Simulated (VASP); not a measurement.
InAs: relaxation of shape and atoms at fixed volume with r2SCAN

Crystal: InAs.

```
In As
1.0
     4.33959    0.00000    0.00000
    -2.16979    3.75819    0.00000
     0.00000    0.00000    7.13290
In As
2 2
Direct
  0.66667 0.33333 0.50057
  0.33333 0.66667 0.00057
  0.66667 0.33333 0.87493
  0.33333 0.66667 0.37493
```

Measurements of this composition are mostly on another form, of space group No. 216.

The cell isn't the ideal one: a relaxed cell with its volume scaled by 1.02.

| Property | Result |
| --- | --- |
| Program | VASP 6.6.1 |
| Task | relaxation of shape and atoms at fixed volume |
| Functional | r2SCAN |
| Potentials or basis | VASP PAW PBE potentials, release 64 (In_d, As) |
| Cutoff | 600 eV |
| k mesh | 9 × 9 × 5 |
| Occupations | gaussian, width 0.03 eV |
| Spin | no spin polarisation |
| Further INCAR settings | ALGO = Normal; EDIFF = 1e-07; IBRION = 2; EDIFFG = -0.01; NSW = 40; ISIF = 4 |

The pressure after relaxing is -1.1 GPa and the largest force after relaxing is 0.005 eV/Å. The band gap on the k mesh is 0.03 eV, direct.

Forces in eV/Å, atoms in the order of the input:
```
In   0.000  0.000 -0.005
In   0.000  0.000 -0.005
As   0.000  0.000  0.005
As   0.000  0.000  0.005
```

Final structure:
```yaml
crystal:
  lattice:
    - [4.33959, 0.00000, 0.00000]
    - [-2.16979, 3.75819, 0.00000]
    - [0.00000, 0.00000, 7.13290]
  atoms:
    - { symbol: In, position: [0.66667, 0.33333, 0.50057] }
    - { symbol: In, position: [0.33333, 0.66667, 0.00057] }
    - { symbol: As, position: [0.66667, 0.33333, 0.87493] }
    - { symbol: As, position: [0.33333, 0.66667, 0.37493] }
```

Levels at points of the mesh, in eV from the valence-band top:
```tsv
k point	band 14	band 15	band 16	band 17	band 18	band 19	band 20	band 21	band 22
(0.00, 0.00, 0.00)	-1.01	-1.01	-0.14	0.00	0.00	0.03	0.99	4.08	4.08
```

It took 3.9 min on 1 thread of Intel(R) Xeon(R) 6975P-C (Granite Rapids) (shared host), peak memory 0.36 GiB.

Caveat: the relaxation stopped at its first step, so nothing moved; the PAW data sets were made with another functional, which shifts forces and pressure a little; spin-orbit coupling is left out, which moves the levels of the heavy elements.
